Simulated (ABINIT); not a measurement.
Here is an ABINIT 10.8.3 (patched build) calculation.

run.abi

```
# Datasets: one volume each
ndtset 7
scalecart1 3*0.9795861087
scalecart2 3*0.9864848297
scalecart3 3*0.9932883884
scalecart4 3*1.0000000000
scalecart5 3*1.0066227096
scalecart6 3*1.0131594038
scalecart7 3*1.0196128224

# Pseudopotentials
pp_dirpath "./"
pseudos "Cu.GGA_PBE-JTH.xml, O.GGA_PBE-JTH.xml"

# Structure
acell 5.4811209356 5.4811209356 9.692027348
rprim
     0.8073996500    -0.5900049196     0.0000000000
     0.8073996500     0.5900049196     0.0000000000
    -0.1657361228     0.0000000000     0.9861701362
ntypat 2
znucl 29 8
natom 4
typat 1 1 2 2
xred
     0.5000000000     0.0000000000     0.5000000000
     0.0000000000     0.5000000000     0.0000000000
     0.4184000000     0.5816000000     0.7500000000
     0.5816000000     0.4184000000     0.2500000000
chkprim 0
chksymtnons 0
tolsym 1.0e-6

# Plane-wave basis
ecut 26.0
pawecutdg 48.0
pawxcdev 0

# k points
kptopt 1
ngkpt 10 10 5
nshiftk 1
shiftk 0.0 0.0 0.0

# Exchange and correlation
ixc 11

# Bands and occupations
nband 30
occopt 3
tsmear 0.00183747

# SCF cycle
nstep 100
tolvrs 1.0e-9

# Output
iomode 3
prtwf 0
prtden 0
prteig 0
prtebands 0
enunit 2
```

Potentials or basis: JTH PAW PBE v2.0.

Command:

```bash
$ mpirun --bind-to none -np 4 abinit run.abi > log 2>&1
```

**Question.** Predict the bulk modulus at fixed shape and positions.

**Answer.** 163 GPa.

**Question.** Estimate the equilibrium volume.

**Answer.** 10.49 Å³/atom.

Energy against volume, from the lowest point:
| volume (Å³/atom) | energy (meV/atom) |
| --- | --- |
| 9.527 | 53.49 |
| 9.730 | 31.98 |
| 9.932 | 16.41 |
| 10.135 | 6.29 |
| 10.338 | 0.99 |
| 10.540 | 0.00 |
| 10.743 | 2.88 |

Caveat: pressures at fixed basis lie under the slope of the energies; the cell was scaled at fixed shape and fractional positions, which overstates the stiffness of a crystal with free parameters, most of all of layers and chains; the run has no spin polarisation.

Run time: the PBE equation of state behind this (4 atoms in its input) took 11 min of wall time on 4 MPI ranks of Arm Neoverse V1. The host was shared with other jobs, which can slow a run.
